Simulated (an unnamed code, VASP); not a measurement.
## CdSe in VASP and in the unnamed code

```xyz
2
Lattice="0.0000 3.0984 3.0984 3.0984 0.0000 3.0984 3.0984 3.0984 0.0000" Properties=species:S:1:pos:R:3 pbc="T T T"
Cd    0.0000    0.0000    0.0000
Se    4.6476    4.6476    4.6476
```

Measurements of this composition are mostly on another form, of space group No. 186.

Alike in both runs: task single point; functional PBE; k mesh 10 × 10 × 10; occupations gaussian, width 0.02 eV; no spin polarisation.

|  | VASP | unnamed code |
| --- | --- | --- |
| version | VASP 6.6.1 | unnamed code |
| potentials or method | VASP PAW PBE potentials, release 64 (Cd, Se) | scalar-relativistic, plane waves, PAW |
| plane-wave cutoff (eV) | 520 | 420 |
| valence electrons in the cell | 18 | 36 |

The unnamed code gave:

| Property | Result |
| --- | --- |
| gap on the k mesh at the Fermi level (eV) | 0.49 |
| least direct gap on the mesh (eV) | 0.49 |
| pressure (GPa) | 0.0 |

Problem. What did VASP give for the same quantities?

Solution. gap on the k mesh at the Fermi level (eV): 0.49; least direct gap on the mesh (eV): 0.49; pressure (GPa): 0.2.

The two sets of potentials don't hold the same shells in valence.
